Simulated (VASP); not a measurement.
The numbers below are computed, except where a source is named.
# Can a plain input be trusted? Energy and pressure at two fixed cells, 5 materials

Plain means here: program defaults, coarse mesh. The error is the difference from a run with the tightest settings of the same material. Wanted: energy difference within 1 meV/atom; pressure within 0.1 GPa; forces within 0.005 eV/Å; gap on the mesh within 0.01 eV.

| Material | Functional | Energy difference: error (meV/atom) | Pressure: error (GPa) | Forces: error (eV/Å) | Gap on the mesh: error (eV) | Worst error over its tolerance |
|---|---|---|---|---|---|---|
| ZnSe (R3m) | SCAN+rVV10 | 1.1 | 0.32 | 0.0616 | 0.001 | 12 |
| InAs (R3m) | r2SCAN+rVV10 | 2.2 | 0.70 | 0.0029 | 0.019 | 7 |
| ZnS (R3m) | PBE exchange only | 1.7 | 0.24 | 0.0026 | 0.023 | 2.4 |
| AlN (P1) | vdW-DF-cx | 0.2 | 3.72 | 0.0213 | 0.019 | 37 |
| MgO (R3m) | PW86R exchange with PBE correlation | 1.4 | 5.43 | 0.0010 | 0.000 | 54 |

5 of the 5 plain inputs miss the tolerance; the largest miss is MgO (R3m), at 54 times it.

Space groups are those of the cells as run; some cells were distorted on purpose.

Timing: 5 timed runs behind this (inputs of 2 to 4 atoms) took 5.7 min to 2.1 h of wall time each (median 34 min), on 2 to 4 MPI ranks of various AMD EPYC and Intel Xeon processors. The hosts were shared, so the times are rough.
